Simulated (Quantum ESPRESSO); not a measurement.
# AlRh (Pm-3m) in Quantum ESPRESSO: convergence with wavefunction cutoff

Aim: find how far wavefunction cutoff must go before the results for AlRh settle, at PBE. This setting moves, with any that are tied to it; all else stays.

Program: Quantum ESPRESSO 7.5. These are calculated values, not measurements. Logs are shortened: lines on timing, memory, paths and dates and some standing lists are left out, and cuts for length are marked.

**1. The crystal as given**

Symmetry: Pm-3m, No. 221, cubic system. The conventional cell has a = 2.977 Å, b = 2.977 Å, c = 2.977 Å, α = 90.00°, β = 90.00°, γ = 90.00°. Rh (site symmetry m-3m) has 8 Al at 2.58 Å as nearest neighbours. Al (site symmetry m-3m) is surrounded by 8 Rh at 2.58 Å.

The cell comes from a database or a generator and needn't be the stable form of this composition.

**2. With wavefunction cutoff 24 Ry**

pw.in reads:

```
&CONTROL
  calculation = 'scf'
  prefix = 'pwscf'
  outdir = './tmp'
  pseudo_dir = './pseudo'
  tprnfor = .true.
  tstress = .true.
  disk_io = 'nowf'
/
&SYSTEM
  ibrav = 0
  nat = 2
  ntyp = 2
  ecutwfc = 24
  ecutrho = 440
  nbnd = 16
  occupations = 'smearing'
  smearing = 'fd'
  degauss = 0.00734986
/
&ELECTRONS
  conv_thr = 4d-10
  electron_maxstep = 120
  mixing_beta = 0.5
/
ATOMIC_SPECIES
Rh   102.9055 Rh_ONCV_PBE-1.0.oncvpsp.upf
Al    26.9815 Al.pbe-n-kjpaw_psl.1.0.0.UPF
CELL_PARAMETERS angstrom
   2.9773224700    0.0000000000    0.0000000000
   0.0000000000    2.9773224700    0.0000000000
   0.0000000000    0.0000000000    2.9773224700
ATOMIC_POSITIONS crystal
Rh     0.5000000000    0.5000000000    0.5000000000
Al     0.0000000000    0.0000000000    0.0000000000
K_POINTS automatic
9 9 9 0 0 0
```

Potentials or basis: SSSP 1.3 efficiency PBE.

The run is started by

```bash
$ OMP_NUM_THREADS=1 pw.x -in pw.in > pw.out
```

Run time: 10 s. Hardware: 1 thread of Intel Xeon Platinum 8259CL at 2.50GHz (Skylake/Cascade Lake), shared host; peak memory 0.13 GiB.

Results:

| Property | Result |
| --- | --- |
| Free energy | -3489.5188 eV |
| Pressure | -65.9 GPa |
| Band gap on the k mesh | none (metal or under the smearing width) |

**3. With wavefunction cutoff 30 Ry**

Changes to pw.in since step 2:

```diff
@@ -13,3 +13,3 @@
   ntyp = 2
-  ecutwfc = 24
+  ecutwfc = 30
   ecutrho = 440
```

Potentials or basis: SSSP 1.3 efficiency PBE.

The run is started by

```bash
$ OMP_NUM_THREADS=1 pw.x -in pw.in > pw.out
```

Wall time 11 s (1 thread of Intel Xeon Platinum 8259CL at 2.50GHz (Skylake/Cascade Lake), shared host); peak memory 0.13 GiB.

What came out:

```yaml
Free_energy: -3491.0139 eV
Pressure: 0.9 GPa
Band_gap_on_the_k_mesh: none (metal or under the smearing width)
```

**4. With wavefunction cutoff 36 Ry**

Changes to pw.in since step 3:

```diff
@@ -13,3 +13,3 @@
   ntyp = 2
-  ecutwfc = 30
+  ecutwfc = 36
   ecutrho = 440
```

The run is started by

```bash
$ OMP_NUM_THREADS=1 pw.x -in pw.in > pw.out
```

Wall time 13 s (1 thread of Intel Xeon Platinum 8259CL at 2.50GHz (Skylake/Cascade Lake), shared host); peak memory 0.14 GiB.

Results:

```
Free energy            : -3491.0504 eV
Pressure               : 4.7 GPa
Band gap on the k mesh : none (metal or under the smearing width)
```

**5. With wavefunction cutoff 42 Ry**

Changes to pw.in since step 4:

```diff
@@ -13,3 +13,3 @@
   ntyp = 2
-  ecutwfc = 36
+  ecutwfc = 42
   ecutrho = 440
```

The run is started by

```bash
$ OMP_NUM_THREADS=1 pw.x -in pw.in > pw.out
```

Run time: 14 s. Hardware: 1 thread of Intel Xeon Platinum 8259CL at 2.50GHz (Skylake/Cascade Lake), shared host; peak memory 0.14 GiB.

What came out:

```
Free energy            : -3491.0611 eV
Pressure               : 4.6 GPa
Band gap on the k mesh : none (metal or under the smearing width)
```

**6. With wavefunction cutoff 48 Ry**

Changes to pw.in since step 5:

```diff
@@ -13,3 +13,3 @@
   ntyp = 2
-  ecutwfc = 42
+  ecutwfc = 48
   ecutrho = 440
```

Potentials or basis: SSSP 1.3 efficiency PBE.

The run is started by

```bash
$ OMP_NUM_THREADS=1 pw.x -in pw.in > pw.out
```

Run time: 12 s. Hardware: 1 thread of Intel Xeon Platinum 8259CL at 2.50GHz (Skylake/Cascade Lake), shared host; peak memory 0.14 GiB.

The run converged. Its results:

- Free energy: -3491.0642 eV
- Pressure: 4.8 GPa
- Band gap on the k mesh: none (metal or under the smearing width)

**7. With wavefunction cutoff 54 Ry**

Changes to pw.in since step 6:

```diff
@@ -13,3 +13,3 @@
   ntyp = 2
-  ecutwfc = 48
+  ecutwfc = 54
   ecutrho = 440
```

The run is started by

```bash
$ OMP_NUM_THREADS=1 pw.x -in pw.in > pw.out
```

It took 16 s on 1 thread of Intel Xeon Platinum 8259CL at 2.50GHz (Skylake/Cascade Lake), shared host; peak memory 0.14 GiB.

It converged, with:

```
Free energy            : -3491.0680 eV
Pressure               : 4.5 GPa
Band gap on the k mesh : none (metal or under the smearing width)
```

**8. With wavefunction cutoff 60 Ry**

Changes to pw.in since step 7:

```diff
@@ -13,4 +13,4 @@
   ntyp = 2
-  ecutwfc = 54
-  ecutrho = 440
+  ecutwfc = 60
+  ecutrho = 480
   nbnd = 16
```

The run is started by

```bash
$ OMP_NUM_THREADS=1 pw.x -in pw.in > pw.out
```

It took 17 s on 1 thread of Intel Xeon Platinum 8259CL at 2.50GHz (Skylake/Cascade Lake), shared host; peak memory 0.16 GiB.

The run converged. Its results:

```yaml
Free_energy: -3491.0771 eV
Pressure: 4.4 GPa
Band_gap_on_the_k_mesh: none (metal or under the smearing width)
```

**9. With wavefunction cutoff 72 Ry**

Changes to pw.in since step 8:

```diff
@@ -13,4 +13,4 @@
   ntyp = 2
-  ecutwfc = 60
-  ecutrho = 480
+  ecutwfc = 72
+  ecutrho = 576
   nbnd = 16
```

Potentials or basis: SSSP 1.3 efficiency PBE.

The run is started by

```bash
$ OMP_NUM_THREADS=1 pw.x -in pw.in > pw.out
```

It took 18 s on 1 thread of Intel Xeon Platinum 8259CL at 2.50GHz (Skylake/Cascade Lake), shared host; peak memory 0.2 GiB.

The run converged. Its results:

- Free energy: -3491.0877 eV
- Pressure: 4.7 GPa
- Band gap on the k mesh: none (metal or under the smearing width)

**10. With wavefunction cutoff 90 Ry**

Changes to pw.in since step 9:

```diff
@@ -13,4 +13,4 @@
   ntyp = 2
-  ecutwfc = 72
-  ecutrho = 576
+  ecutwfc = 90
+  ecutrho = 720
   nbnd = 16
```

Potentials or basis: SSSP 1.3 efficiency PBE.

The run is started by

```bash
$ OMP_NUM_THREADS=1 pw.x -in pw.in > pw.out
```

pw.out:

```text
This program is part of the open-source Quantum ESPRESSO suite
     for quantum simulation of materials; please cite
         "P. Giannozzi et al., J. Phys.:Condens. Matter 21 395502 (2009);
         "P. Giannozzi et al., J. Phys.:Condens. Matter 29 465901 (2017);
         "P. Giannozzi et al., J. Chem. Phys. 152 154105 (2020);
     in publications or presentations arising from this work. More details at

     file Al.pbe-n-kjpaw_psl.1.0.0.UPF: wavefunction(s)  3S 3P renormalized
     Message from routine setup:
     using ibrav=0 with symmetry is DISCOURAGED, use correct ibrav instead

     G-vector sticks info
     --------------------
     sticks:   dense  smooth     PW     G-vecs:    dense   smooth      PW
     Sum        1801     889    277                57873    20377    3287

     Using Slab Decomposition

     bravais-lattice index     =            0
     lattice parameter (alat)  =       5.6263  a.u.
     unit-cell volume          =     178.1042 (a.u.)^3
     number of atoms/cell      =            2
     number of atomic types    =            2
     number of electrons       =        20.00
     number of Kohn-Sham states=           16
     kinetic-energy cutoff     =      90.0000  Ry
     charge density cutoff     =     720.0000  Ry
     scf convergence threshold =      4.0E-10
     mixing beta               =       0.5000
     number of iterations used =            8  plain     mixing
     Exchange-correlation= SLA  PW   PBX  PBC
                           (   1   4   3   4   0   0   0)

     celldm(1)=   5.626324  celldm(2)=   0.000000  celldm(3)=   0.000000
     celldm(4)=   0.000000  celldm(5)=   0.000000  celldm(6)=   0.000000

     crystal axes: (cart. coord. in units of alat)
               a(1) = (   1.000000   0.000000   0.000000 )
               a(2) = (   0.000000   1.000000   0.000000 )
               a(3) = (   0.000000   0.000000   1.000000 )

     reciprocal axes: (cart. coord. in units 2 pi/alat)
               b(1) = (  1.000000  0.000000  0.000000 )
               b(2) = (  0.000000  1.000000  0.000000 )
               b(3) = (  0.000000  0.000000  1.000000 )

     PseudoPot. # 1 for Rh read from file:
     Rh_ONCV_PBE-1.0.oncvpsp.upf
     Pseudo is Norm-conserving, Zval = 17.0
     Generated using ONCVPSP code by D. R. Hamann
     Using radial grid of 1442 points,  6 beta functions with:
                l(1) =   0
                l(2) =   0
                l(3) =   1
                l(4) =   1
                l(5) =   2
                l(6) =   2

     PseudoPot. # 2 for Al read from file:
     Al.pbe-n-kjpaw_psl.1.0.0.UPF
     Pseudo is Projector augmented-wave + core cor, Zval =  3.0
     Generated using "atomic" code by A. Dal Corso  v.5.1
     Shape of augmentation charge: PSQ
     Using radial grid of 1135 points,  6 beta functions with:
                l(1) =   0
                l(2) =   0
                l(3) =   1
                l(4) =   1
                l(5) =   2
                l(6) =   2
     Q(r) pseudized with 0 coefficients

     atomic species   valence    mass     pseudopotential
     Rh               17.00   102.90550     Rh( 1.00)
     Al                3.00    26.98150     Al( 1.00)

     48 Sym. Ops., with inversion, found

   Cartesian axes

     site n.     atom                  positions (alat units)
         1        Rh     tau(   1) = (   0.5000000   0.5000000   0.5000000  )
         2        Al     tau(   2) = (   0.0000000   0.0000000   0.0000000  )

     number of k points=    35  Fermi-Dirac smearing, width (Ry)=  0.0073
                       cart. coord. in units 2pi/alat
        k(    1) = (   0.0000000   0.0000000   0.0000000), wk =   0.0027435
        k(    2) = (   0.0000000   0.0000000   0.1111111), wk =   0.0164609
        k(    3) = (   0.0000000   0.0000000   0.2222222), wk =   0.0164609
        k(    4) = (   0.0000000   0.0000000   0.3333333), wk =   0.0164609
        k(    5) = (   0.0000000   0.0000000   0.4444444), wk =   0.0164609
        k(    6) = (   0.0000000   0.1111111   0.1111111), wk =   0.0329218
[... 27 lines left out ...]
        k(   34) = (   0.3333333   0.4444444   0.4444444), wk =   0.0658436
        k(   35) = (   0.4444444   0.4444444   0.4444444), wk =   0.0219479

     Dense  grid:    57873 G-vectors     FFT dimensions: (  50,  50,  50)

     Smooth grid:    20377 G-vectors     FFT dimensions: (  36,  36,  36)

     Initial potential from superposition of free atoms

     starting charge      19.9973, renormalised to      20.0000
     Starting wfcs are   14 randomized atomic wfcs +    2 random wfcs

     Self-consistent Calculation

     iteration #  1     ecut=    90.00 Ry     beta= 0.50
     Davidson diagonalization with overlap
     ethr =  1.00E-02,  avg # of iterations =  4.2

     Threshold (ethr) on eigenvalues was too large:
     Diagonalizing with lowered threshold

     Davidson diagonalization with overlap
     ethr =  4.91E-04,  avg # of iterations =  1.4

     total energy              =    -256.56084624 Ry
     estimated scf accuracy    <       0.09663757 Ry

     iteration #  2     ecut=    90.00 Ry     beta= 0.50
     Davidson diagonalization with overlap
     ethr =  4.83E-04,  avg # of iterations =  2.0

     total energy              =    -256.58083790 Ry
     estimated scf accuracy    <       0.05615725 Ry

     iteration #  3     ecut=    90.00 Ry     beta= 0.50
     Davidson diagonalization with overlap
     ethr =  2.81E-04,  avg # of iterations =  1.5

     total energy              =    -256.58994116 Ry
     estimated scf accuracy    <       0.00211987 Ry
[... 19 lines left out ...]
     total energy              =    -256.59026475 Ry
     estimated scf accuracy    <       0.00000004 Ry

     iteration #  7     ecut=    90.00 Ry     beta= 0.50
     Davidson diagonalization with overlap
     ethr =  2.00E-10,  avg # of iterations =  3.6

     total energy              =    -256.59026477 Ry
     estimated scf accuracy    <       0.00000002 Ry

     iteration #  8     ecut=    90.00 Ry     beta= 0.50
     Davidson diagonalization with overlap
     ethr =  1.03E-10,  avg # of iterations =  1.5

     End of self-consistent calculation

          k = 0.0000 0.0000 0.0000 (  2553 PWs)   bands (ev):

   -61.3699 -29.2198 -29.2198 -29.2198   6.7214  12.5751  12.5751  15.8147
    15.8147  15.8147  22.6551  22.6551  22.6551  27.1081  27.1081  31.4341

          k = 0.0000 0.0000 0.1111 (  2549 PWs)   bands (ev):

   -61.3687 -29.2372 -29.2183 -29.2183   6.9544  12.6479  12.6508  15.5919
    15.5919  15.8385  21.4638  23.0692  23.0692  26.7353  28.0089  32.2175

          k = 0.0000 0.0000 0.2222 (  2561 PWs)   bands (ev):

   -61.3656 -29.2811 -29.2147 -29.2147   7.6305  12.7362  12.8412  15.1005
    15.1005  15.8995  19.5870  24.1369  24.1369  25.8538  29.0252  33.5436

          k = 0.0000 0.0000 0.3333 (  2601 PWs)   bands (ev):

   -61.3621 -29.3308 -29.2105 -29.2105   8.6824  12.4105  13.0785  14.6281
    14.6281  15.9702  18.3017  24.9299  25.5754  25.5754  29.6609  31.3812
[... 143 lines left out ...]
   -61.3448 -29.3381 -29.3045 -29.3033  11.1255  12.2195  12.3207  15.4038
    15.6652  17.2884  19.2145  21.2994  22.5279  24.6729  25.3405  27.1744

          k = 0.3333 0.4444 0.4444 (  2546 PWs)   bands (ev):

   -61.3426 -29.3347 -29.3345 -29.3007  11.2512  12.0487  12.0924  15.5988
    16.6849  18.1918  19.4733  20.3885  21.4963  24.3956  25.9219  25.9663

          k = 0.4444 0.4444 0.4444 (  2539 PWs)   bands (ev):

   -61.3404 -29.3314 -29.3311 -29.3311  11.5463  11.7493  11.7493  16.7503
    16.7503  19.2506  19.7304  20.6351  20.6351  24.4874  24.4874  24.9152

     the Fermi energy is    17.4828 ev

!    total energy              =    -256.59026477 Ry
     estimated scf accuracy    <          1.7E-10 Ry
     smearing contrib. (-TS)   =      -0.00112118 Ry
     internal energy E=F+TS    =    -256.58914360 Ry

     The total energy is F=E-TS. E is the sum of the following terms:
     one-electron contribution =     -85.95071704 Ry
     hartree contribution      =      53.65971391 Ry
     xc contribution           =     -24.79999016 Ry
     ewald contribution        =    -164.81669187 Ry
     one-center paw contrib.   =     -34.68145843 Ry

     convergence has been achieved in   8 iterations

     Forces acting on atoms (cartesian axes, Ry/au):

     atom    1 type  1   force =     0.00000000    0.00000000    0.00000000
     atom    2 type  2   force =     0.00000000    0.00000000    0.00000000

     Total force =     0.000000     Total SCF correction =     0.000000

     Computing stress (Cartesian axis) and pressure

          total   stress  (Ry/bohr**3)                   (kbar)     P=       47.30
   0.00032154   0.00000000   0.00000000           47.30        0.00        0.00
   0.00000000   0.00032154   0.00000000            0.00       47.30        0.00
   0.00000000   0.00000000   0.00032154            0.00        0.00       47.30

=------------------------------------------------------------------------------=
   JOB DONE.
=------------------------------------------------------------------------------=
```

Wall time 29 s (1 thread of Intel Xeon Platinum 8259CL at 2.50GHz (Skylake/Cascade Lake), shared host); peak memory 0.26 GiB.

Results:

| Property | Result |
| --- | --- |
| Free energy | -3491.0884 eV |
| Pressure | 4.7 GPa |
| Band gap on the k mesh | none (metal or under the smearing width) |

**11. Result**

| wavefunction cutoff | energy less the tightest run, at zero smearing (meV/atom) | pressure (GPa) | SCF cycles | CPU time (s) | peak memory (GiB) |
| --- | --- | --- | --- | --- | --- |
| 24 Ry | 784.72 | -65.89 | 8 | 10 | 0.13 |
| 30 Ry | 37.25 | 0.94 | 9 | 11 | 0.13 |
| 36 Ry | 18.98 | 4.67 | 8 | 13 | 0.14 |
| 42 Ry | 13.62 | 4.56 | 8 | 14 | 0.14 |
| 48 Ry | 12.10 | 4.76 | 8 | 12 | 0.14 |
| 54 Ry | 10.18 | 4.50 | 8 | 16 | 0.14 |
| 60 Ry | 5.67 | 4.37 | 8 | 17 | 0.16 |
| 72 Ry | 0.36 | 4.66 | 8 | 18 | 0.2 |
| 90 Ry | 0.00 | 4.73 | 8 | 29 | 0.26 |

Against the tightest run, the energy stays within 1 meV/atom from 72 Ry on; the pressure stays within 0.1 GPa from 72 Ry on. The tightest run that finished is the yardstick and may itself not be fully converged.
